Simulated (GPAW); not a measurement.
TaRu:

```xyz
2
Lattice="3.0530 0.0000 0.0000 0.0000 3.0530 0.0000 0.0000 0.0000 3.3890" Properties=species:S:1:pos:R:3 pbc="T T T"
Ta    1.5265    1.5265    1.6945
Ru    0.0000    0.0000    0.0000
```

Program: GPAW 26.7.0. Alike in all runs: task single point; no spin polarisation; cell as given; k mesh 9 × 9 × 8; cutoff (eV) 600; smearing fermi-dirac 0.05 eV.

Q: Order these runs on this cell by their pressure, lowest first.
A. level r2SCAN; potentials or basis GPAW PAW data sets (gpaw-data 1.2.1), pw
B. level LDA; potentials or basis the program's PAW data sets (release 1.2.1) made for this functional, pw
C. level RPBE; potentials or basis the program's PAW data sets (release 1.2.1) made for this functional, pw
D. level AM05; potentials or basis PAW data sets generated in the run's folder for this functional, pw
E. level PBE; potentials or basis GPAW PAW data sets (gpaw-data 1.2.1), pw

A: B (-10.9 GPa), D (-6.1 GPa), A (0.4 GPa), E (3.3 GPa), C (7.5 GPa).

Caveats: the PAW data sets were made with another functional, which shifts forces and pressure a little (some runs).

Wall time of the runs with 2 atoms in the input: RPBE single point, 23 s; PBE single point, 23 s; LDA single point, 25 s; AM05 single point, 26 s; r2SCAN single point, 61 s. They ran on one thread of Intel Xeon 6975P-C (Granite Rapids). Each time covers all that its run computed. The hosts were shared, so the times are rough.
